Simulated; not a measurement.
# LaTe2: independent-particle optics

Aim: the dielectric function of LaTe2 in the independent-particle picture, and how it depends on the functional. The runs, in order: optics with PBE on 4×4×2; optics with r2SCAN on 4×4×2.

Computed with an electronic-structure code (plane waves, PAW; no local fields, no excitons, unless a step's input says otherwise).

3 further runs of the same task are left out: 3 that didn't finish.

### Step 1. The starting structure

Symmetry: P4/nmm, No. 129, tetragonal system. The conventional cell has a = 4.581 Å, b = 4.581 Å, c = 9.262 Å, α = 90.00°, β = 90.00°, γ = 90.00°. La (site symmetry 4mm) has 9 Te at 3.34 to 3.41 Å as nearest neighbours. Te (site symmetry -4m2) is surrounded by 4 Te at 3.24 Å and 4 La at 3.41 Å. Te (site symmetry 4mm) has 5 La at 3.34 to 3.35 Å as nearest neighbours.

Structure file:

```
CELL_PARAMETERS angstrom
4.58086 0.00000 0.00000
0.00000 4.58086 0.00000
0.00000 0.00000 9.26211
ATOMIC_POSITIONS crystal
La 0.50000 0.00000 0.27313
La 0.00000 0.50000 0.72687
Te 0.00000 0.00000 0.00000
Te 0.50000 0.50000 0.00000
Te 0.50000 0.00000 0.63335
Te 0.00000 0.50000 0.36665
```

Cell and atoms come from an earlier r2SCAN relaxation. No run includes spin-orbit coupling, which matters for La, Te.

### Step 2. Optics, PBE

Contents of input.yaml:

```yaml
crystal:
  lattice:
    - [4.5808582105, 0.0, 0.0]
    - [0.0, 4.5808582105, 0.0]
    - [0.0, 0.0, 9.2621116935]
  atoms:
    - { symbol: La, position: [0.5, 0.0, 0.2731285559] }
    - { symbol: La, position: [0.0, 0.5, 0.7268714441] }
    - { symbol: Te, position: [0.0, 0.0, 0.0] }
    - { symbol: Te, position: [0.5, 0.5, 0.0] }
    - { symbol: Te, position: [0.5, 0.0, 0.6333491202] }
    - { symbol: Te, position: [0.0, 0.5, 0.3666508798] }
kpoints:
  mp_grid: { grid: [4, 4, 2] }
hamiltonian:
  xc: pbe
scf:
  occupations: { method: fermi_dirac, width: 0.02 }
output:
  optics:
    e_range: [0, 12]
    de: 0.05
    sigma: 0.1
    bands: { spectra_wanted_up_to: 12 }
```

On the command line:

```sh
dft run input.yaml --threads 4 --pin off --max-ram 5529MiB --backend cpu --events-out ev --progress --plain --runs-dir out
```

Output:

```text
Warning: RAYON_NUM_THREADS=4 ignored (pool sized by the plan → 4); use --threads N
Engine: dft, aarch64-unknown-linux-gnu
Pseudopotentials: kind: paw
Pseudopotential: La, paw, valence charge 11, recommended cutoff 420 eV (normal), La.paw
Pseudopotential: Te, paw, valence charge 16, recommended cutoff 420 eV (normal), Te.paw
Functional definition: PBE
  parameter kappa = 0.804
  parameter beta = 0.06672455060314922
  exchange = pbe_x(kappa = kappa, mu = beta*pi^2/3)
  correlation = pbe_c(beta = beta)
Crystal: 6 atoms, lattice volume = 194.359 Å³
Basis set: ecut = 420 eV, 3799 PW (Γ)
Bands: 52, of which v1, the nominal top of the filled ones, is band 43 counted from 1 (42 counted from 0)
Symmetry: 16 space group operations
Space group: P4/nmm (ITA 129), of the structure as read, at distance tolerance 5.8e-5 Å
k-points: 12 of 32
Non-local potential: La, projectors of the file, l = 0: 3, l = 1: 2, l = 2: 2, l = 3: 3
Non-local potential: Te, projectors of the file, l = 0: 2, l = 1: 2, l = 2: 2, l = 3: 2
PAW form: soft (Blöchl's): semilocal exchange-correlation on the pseudo side does not see the compensation charge
PAW one-centre angular grid: La, 590 points (default); XC on 64 Gauss nodes
PAW one-centre angular grid: Te, 590 points (default); XC on 64 Gauss nodes
Initial density: superposition of atomic densities (neutral atoms: chi_scale 0, normalization atom), corrected by the library's trained network
Initial wavefunctions: pseudopotential atomic-orbital guess
Functional: x = pbe(κ = 0.804, μ = 0.2195149727645171), c = pbe(β = 0.06672455060314922)
SCF iter   1: F=—  HF=-40428.374503 eV  |F-HF|=—  |Δ(HF+E_count)|=         —  Δρ=3.72e-3  dr2=3.12e-2  ethr=1.77e-3  ⟨swp⟩=8.8  Hψ=2437  notcnv=0
preconditioner: auto → Resta (q_TF=auto, 2.382 Å⁻¹)  ε∞=4.2  [insulator: Δε(μ)=0.130 eV  Ē_g=9.689 eV  σ=0.020 eV  W_gap=0.91  n_scr=46 (ndim 8)  ℏωp=17.3 eV  f_vac=0.000  D(μ)=0.44/eV (n_scr^D=0)  ε∞_Penn≈4.2]
SCF iter   2: F=—  HF=-40428.371764 eV  |F-HF|=—  |Δ(HF+E_count)|=   2.74e-3  Δρ=2.02e-3  dr2=4.20e-3  ethr=3.63e-5  ⟨swp⟩=4.9  Hψ=1581  notcnv=0  defer=17
SCF iter   3: F=—  HF=-40428.374643 eV  |F-HF|=—  |Δ(HF+E_count)|=   2.88e-3  Δρ=7.63e-4  dr2=7.11e-4  ethr=4.89e-6  ⟨swp⟩=3.9  Hψ=1247  notcnv=0  defer=17
SCF iter   4: F=—  HF=-40428.375180 eV  |F-HF|=—  |Δ(HF+E_count)|=   5.37e-4  Δρ=1.29e-4  dr2=2.44e-5  ethr=8.27e-7  ⟨swp⟩=2.0  Hψ=846  notcnv=0  defer=17
SCF iter   5: F=—  HF=-40428.375196 eV  |F-HF|=—  |Δ(HF+E_count)|=   1.60e-5  Δρ=3.67e-5  dr2=3.07e-6  ethr=2.84e-8  ⟨swp⟩=2.1  Hψ=883  notcnv=0  defer=17
SCF iter   6: F=—  HF=-40428.375280 eV  |F-HF|=—  |Δ(HF+E_count)|=   8.37e-5  Δρ=1.04e-5  dr2=2.58e-7  ethr=3.57e-9  ⟨swp⟩=2.0  Hψ=879  notcnv=0  defer=17
SCF iter   7: F=—  HF=-40428.375280 eV  |F-HF|=—  |Δ(HF+E_count)|=   1.12e-7  Δρ=3.25e-6  dr2=1.94e-8  ethr=3.00e-10  ⟨swp⟩=2.2  Hψ=947  notcnv=0  defer=17
SCF iter   8: F=—  HF=-40428.375280 eV  |F-HF|=—  |Δ(HF+E_count)|=   2.32e-8  Δρ=6.01e-7  dr2=7.68e-10  ethr=2.26e-11  ⟨swp⟩=2.0  Hψ=1007  notcnv=0  defer=17
SCF iter   9: F=—  HF=-40428.375280 eV  |F-HF|=—  |Δ(HF+E_count)|=  7.28e-10  Δρ=1.64e-7  dr2=6.65e-11  ethr=1.00e-12  ⟨swp⟩=2.0  Hψ=1122  notcnv=0  defer=17
SCF iter  10: F=-40428.375280 eV  HF=-40428.375280 eV  |F-HF|=7.28e-12  |Δ(HF+E_count)|=  2.91e-11  Δρ=5.67e-8  dr2=8.49e-12  ethr=1.00e-12  ⟨swp⟩=9.2  Hψ=2151  notcnv=0
SCF 1 converged in 10 iterations: F = -40428.375280 eV  dr2 = 8.49e-12
NSCF: frozen V_eff on 12 k-points
Optics k sum: 0 of 12 k-points
[...]
output.optics: what the bands over the 100 summed would add to eps1, eps2 and the energy-loss function is held between a lower and an upper bound (11 Lanczos steps). eps1, eps2 and their loss function (loss_summed_bands) are given on every row as the summed bands alone make them. Along an axis, on a row where the two bounds hold the loss function to about 1 % of the greater of itself and 0.5 % of |1/eps|, its cell (loss_completed) is given, with the completed eps1 and eps2 that it is formed of (a cell that is left empty reads nan in the table and null in the record). The two bounds hold it so along every axis on all 240 rows up to 12.000 eV. The run works to bound the rows up to 12.000 eV and no higher ones: a peak of the loss function over that energy may be left empty with no warning. To have the run work for it, set output.optics.bands.spectra_wanted_up_to to a higher energy. perfect_screening_sum, loss_f_sum_n_eff and, beside carriers, perfect_screening_limit are those of loss_summed_bands: over the bounded function the two sums would run over rows that are not all bounded, and lack what the bands left out lay past the top of the energy grid. Bounded is said of the bands left out alone, which are those that the basis at basis.ecutwfc holds: it says nothing of that cutoff, of the k-point mesh, of what the sum inside its cells errs by (eps2_relative_error), of the factors of all_electron_strengths, nor of how far the SCF is converged. The bands left out are taken at the k-points, and what their mean over the points' cells stands off that by is in neither bound: the run's estimate of it, which the test of a row counts in, is 0.19 % of |eps| at the most among the values given; where the mean stood off by over 0.5 % the points' spread read 0.1 to 3 times that
SCF converged after 10 iterations
Free energy (F): -40428.375280 eV
Harris-Foulkes:  -40428.375280 eV  (|F-HF|=7.28e-12)
Internal energy: -40428.374051 eV  (E = F + TS)
E sigma→0 (E₀):  -40428.374665 eV
Entropy (-TS):   -0.001229 eV (-0.205 meV/atom)
Fermi energy:    10.579848 eV
--- Per-component energies (eV) ---
  E_band       = -1030.378299
  E_kinetic    = 1103.567851
  E_local      = -5646.580052  (includes V_loc(G=0)·N_el)
  E_nonlocal   = -1046.325153
  E_hartree    = 3461.571312
  E_xc         = -776.074075
  E_vxc        = -712.194853  (∫ρ·V_xc dr)
  E_paw        = -29485.651186  (= ΣΔE_a)
  E_vpaw       = -1651.988168  (= ΣTr[D̂ρ^β])
  E_aug_tail   = -0.000694  (compensation charges beyond the density's cutoff)
  E_ewald      = -8038.882054
  E_smearing   = -0.001229  (= −TS)
  E_closure    = -0.000000  (closes the sum)
  Σ components = -40428.375280   (vs F -40428.375280, Δ=0.00e0)
--- Band table (eV; the first three rows and the last of 12) ---
  k-point 0: bands = ["-26.5661", "-26.5434", "-26.5150", "-26.4863", "-26.4445", "-26.4445", "-26.4313", "-26.4313", "-26.4170", "-26.3884", "-25.5869", "-25.5852", "-25.5763", "-25.5754", "-25.5564", "-25.5564", "-25.5551", "-25.5545", "-25.5545", "-25.5532", "-22.4834", "-22.4796", "-6.3598", "-6.1934", "-6.1607", "-6.1607", "-6.1452", "-6.1452", "-2.0919", "-0.1858", "0.1795", "1.1589", "6.3701", "6.4468", "6.4468", "7.4952", "8.4715", "8.5452", "8.5452", "9.6176", "9.6176", "10.3156", "10.6171", "11.3854", "11.3854", "11.7211", "11.9304", "12.1317", "12.1634", "12.1634", "12.1775", "12.2352"]
  k-point 1: bands = ["-26.5661", "-26.5434", "-26.5150", "-26.4863", "-26.4445", "-26.4445", "-26.4313", "-26.4313", "-26.4170", "-26.3884", "-25.5869", "-25.5852", "-25.5763", "-25.5754", "-25.5564", "-25.5564", "-25.5551", "-25.5545", "-25.5545", "-25.5532", "-22.4827", "-22.4803", "-6.2901", "-6.2696", "-6.1556", "-6.1556", "-6.1503", "-6.1503", "-2.0222", "-0.3642", "0.2643", "1.1590", "6.3711", "6.4492", "6.4492", "8.1797", "8.4270", "8.5044", "8.5044", "9.0926", "9.6861", "9.6861", "11.0335", "11.4402", "11.4402", "11.5253", "12.0262", "12.0931", "12.0931", "12.1807", "12.2388", "12.2663"]
  k-point 2: bands = ["-26.5546", "-26.5390", "-26.5190", "-26.4982", "-26.4427", "-26.4426", "-26.4334", "-26.4332", "-26.4127", "-26.3925", "-25.5868", "-25.5856", "-25.5759", "-25.5753", "-25.5563", "-25.5561", "-25.5549", "-25.5547", "-25.5546", "-25.5533", "-22.4798", "-22.4771", "-6.3134", "-6.2640", "-6.2544", "-6.1940", "-6.1460", "-6.1350", "-1.7318", "0.0078", "0.3212", "0.4587", "6.2141", "6.8792", "7.0793", "7.5535", "8.0352", "8.2435", "8.3379", "8.8278", "8.9750", "10.0221", "10.1970", "10.3802", "11.5561", "11.8460", "11.9476", "12.1712", "12.1750", "12.1871", "12.2275", "12.2818"]
  k-point 11: bands = ["-26.5306", "-26.5306", "-26.5282", "-26.5282", "-26.4462", "-26.4462", "-26.4301", "-26.4301", "-26.3983", "-26.3983", "-25.5875", "-25.5875", "-25.5749", "-25.5749", "-25.5567", "-25.5567", "-25.5544", "-25.5544", "-25.5535", "-25.5535", "-22.4677", "-22.4677", "-6.2945", "-6.2945", "-6.2872", "-6.2872", "-6.1952", "-6.1952", "-0.4830", "-0.4830", "0.1327", "0.1327", "5.0527", "5.0527", "7.3082", "7.3082", "7.7273", "7.7273", "8.7336", "8.7336", "8.9993", "8.9993", "12.0959", "12.0959", "12.0974", "12.0974", "12.1154", "12.1154", "12.1835", "12.1835", "12.2195", "12.2195"]
```

Run time: 64 s. Hardware: 4 threads of Arm Neoverse V2, shared host; peak memory 1.6 GiB.

optics.tsv begins:

```
# eps2_relative_error = 0.0039
# drude_weight_relative_error = 0.0716
# drude_damping_ev = 0e0
# drude_plasma_energy_squared_ev2(xx yy zz xy xz yz) = 30.251293 30.251293 0.118241 0.000000 0.000000 0.000000
# drude_plasma_energy_ev(xx yy zz) = 5.500118 5.500118 0.343862
# f_sum_n_eff(xx yy zz) = 49.050042 49.050042 48.676013 of n_electrons = 86.000000
# n_bands = 100
# n_bands_set_by = photon_energy
# valid_up_to_ev = 14.958452
```

The dielectric function from optics.tsv (yy equals xx), one row in 8 (narrow peaks fall between the rows):

```
E (eV)  ε₂ xx  ε₂ zz      ε₁ xx   ε₁ zz
  0.05   9.87   0.01  -12054.00  -34.81
  0.45   3.44   0.21    -143.93   12.36
  0.85   1.70   0.71     -31.27   13.13
  1.25   2.66   1.41      -6.94   14.75
  1.65   4.93   3.81       1.78   15.89
  2.05   5.75   5.98       4.60   16.03
  2.45   7.90   9.99       7.01   16.36
  2.85  10.72  14.98       7.04   14.81
  3.25  10.59  14.36       5.56    7.08
  3.65  12.30  14.89       3.60    7.25
  4.05  12.34  14.51       2.21    3.34
  4.45  13.01  12.59      -0.96   -1.33
  4.85  12.29  10.77      -1.36    0.41
  5.25   7.93  10.73      -6.08   -1.45
  5.65   6.14   9.85      -4.53   -5.03
  6.05   4.36   5.79      -3.87   -4.85
  6.45   3.10   3.68      -2.87   -2.89
  6.85   2.89   4.11      -1.60   -1.88
  7.25   3.79   3.11      -1.14   -1.85
  7.65   3.19   3.20      -1.63   -0.51
  8.05   2.66   3.81      -1.86   -1.75
  8.45   2.18   2.63      -1.09   -0.84
  8.85   2.66   3.55      -0.81   -1.15
  9.25   2.46   3.04      -1.24   -1.17
  9.65   2.18   3.33      -1.33   -1.58
 10.05   1.67   2.50      -1.36   -2.17
 10.45   1.49   1.65      -1.03   -2.02
 10.85   1.39   1.26      -0.82   -1.55
 11.25   1.36   1.06      -0.85   -1.25
 11.65   1.23   0.95      -0.77   -0.96
```

Tallest peaks of ε₂ (mean of the periodic axes): 22.0 at 0.15 eV, 13.5 at 3.75 eV, 14.0 at 4.30 eV.

(Continued in part 2 of 2.)
